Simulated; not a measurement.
ZnO (P6_3mc), random displacements

Computed with an electronic-structure code, DFT r2SCAN, scalar-relativistic, plane waves, PAW. Settings: plane waves to 500 eV, k-mesh 12×12×6 (Γ-centred), Gaussian smearing 0.05 eV. No spin polarisation. Energies are free energies at this smearing, counted from the undisturbed cell; pressure is positive in compression.

The starting cell (relaxed at this level):

```
Zn O
1.0
     3.23520    0.00000    0.00000
    -1.61760    2.80177    0.00000
     0.00000    0.00000    5.21142
Zn O
2 2
Direct
  0.33333 0.66667 0.00124
  0.66667 0.33333 0.50124
  0.33333 0.66667 0.38086
  0.66667 0.33333 0.88086
```

The atoms are displaced (Å, in the unstrained cell):

| atom | ux | uy | uz |
| --- | --- | --- | --- |
| Zn1 | 0.219 | 0.101 | 0.004 |
| Zn2 | -0.045 | 0.057 | 0.170 |
| O3 | -0.139 | -0.069 | 0.183 |
| O4 | -0.035 | -0.089 | -0.357 |

Strain (Voigt, engineering shear): (-0.0799, -0.0454, 0.0301, -0.0564, -0.0116, -0.0220).

Question: What are the energy change, the stress and the forces?

Answer: ΔE = 921.1 meV/atom; stress (xx, yy, zz, yz, xz, xy; compression positive) (31.31, 19.36, 80.88, -12.08, -6.64, 5.32) GPa; gap on the mesh 0.05 eV.
```csv
atom,Fx (eV/Å),Fy,Fz
Zn1,-0.81,-0.23,1.00
Zn2,-2.04,0.01,-12.85
O3,2.45,1.76,-4.76
O4,0.40,-1.54,16.62
```

Cost: 1 run of about 2.5 core-minutes, on Arm Neoverse N1 (shared hosts).